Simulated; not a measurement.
## InSb: strain and displacement

```
CELL_PARAMETERS angstrom
0.00000 3.23910 3.23910
3.23910 0.00000 3.23910
3.23910 3.23910 0.00000
ATOMIC_POSITIONS crystal
In 0.00000 0.00000 0.00000
Sb 0.75000 0.75000 0.75000
```

Atom numbers follow the list: In1, Sb2.

The cell is COD entry 9008853, as deposited and not checked against the literature; nothing was relaxed.

No spin–orbit coupling, which matters for the heavy atoms here.

Level of theory: DFT, PBE, all-electron LAPW, scalar-relativistic.

Numerical set-up: a Γ-centred 10×10×10 k mesh, Fermi–Dirac smearing of 0.03 eV, basis error target 0.25 meV/atom, no spin polarisation.

The unchanged cell is at 3.15 GPa, so energy changes include a term −P ΔV where the volume moves.

In a metal, stresses and small energies carry noise from the k mesh.

x, y and z are the Cartesian axes of the cell as listed; fractional coordinates follow a strain, and an engineering shear is twice the off-diagonal strain component.

With equal xy, yz and zx engineering shear strains of -3 %: energy change +16 meV/atom; stress change (xx, yy, zz, yz, xz, xy) 0.21, 0.21, 0.21, 1.66, 1.66, 1.66 GPa, compression positive; change of the force on Sb2 (-0.300, -0.300, -0.300) eV/Å.

(1) With this change (equal xy, yz and zx engineering shear strains of -1 %), what becomes of the energy and stress and forces?

(2) With this change (equal xy, yz and zx engineering shear strains of +2 %), what becomes of the energy and stress and forces?

(3) With this change (equal xy, yz and zx engineering shear strains of -2 %), what becomes of the energy and stress and forces?

(4) With this change (equal xy, yz and zx engineering shear strains of +1 %), what becomes of the energy and stress and forces?

(5) With this change (equal xy, yz and zx engineering shear strains of +3 %), what becomes of the energy and stress and forces?

(6) With this change (x and y strained by +3 %, z held), what becomes of the energy and stress?

(7) With this change (atom 2 (Sb) moved by (0.0212, 0.0212, 0.0000) Å), what becomes of the energy and stress and forces?

(8) What force constant does this one finite step give for Sb2 along its displacement (all its periodic images move with it)?

Results:

(1) Energy change +2 meV/atom; stress change (xx, yy, zz, yz, xz, xy) 0.02, 0.02, 0.02, 0.52, 0.52, 0.52 GPa, compression positive; change of the force on Sb2 (-0.091, -0.091, -0.091) eV/Å.

(2) Energy change +6 meV/atom; stress change (xx, yy, zz, yz, xz, xy) 0.09, 0.09, 0.09, -0.97, -0.97, -0.97 GPa, compression positive; change of the force on Sb2 (0.156, 0.156, 0.156) eV/Å.

(3) Energy change +7 meV/atom; stress change (xx, yy, zz, yz, xz, xy) 0.09, 0.09, 0.09, 1.07, 1.07, 1.07 GPa, compression positive; change of the force on Sb2 (-0.190, -0.190, -0.190) eV/Å.

(4) Energy change +2 meV/atom; stress change (xx, yy, zz, yz, xz, xy) 0.02, 0.02, 0.02, -0.50, -0.50, -0.50 GPa, compression positive; change of the force on Sb2 (0.082, 0.082, 0.082) eV/Å.

(5) Energy change +14 meV/atom; stress change (xx, yy, zz, yz, xz, xy) 0.20, 0.20, 0.20, -1.42, -1.42, -1.42 GPa, compression positive; change of the force on Sb2 (0.222, 0.222, 0.222) eV/Å.

(6) Energy change -21 meV/atom; stress change (xx, yy, zz, yz, xz, xy) -2.92, -2.92, -2.19, 0.00, 0.00, 0.00 GPa, compression positive.

(7) Energy change +2 meV/atom; stress change (xx, yy, zz, yz, xz, xy) 0.01, 0.01, 0.02, 0.43, 0.43, 0.02 GPa, compression positive; change of the force on Sb2 (-0.150, -0.150, -0.009) eV/Å.

(8) k = −ΔF·u/|u|² = 7.08 eV/Å², so the force pulls the atom back.

Timing: 9 timed runs behind this (inputs of 2 atoms) needed 39 s to 4.6 min of wall time each (median 1.8 min), on one thread of various Arm Neoverse and Intel Xeon processors. Launch command of the longest: `dft run input.yaml --threads 1 --pin off --max-ram 2048MiB --backend cpu --events-out ev --progress --plain --runs-dir out`. The hosts were shared, and the program was a development build.
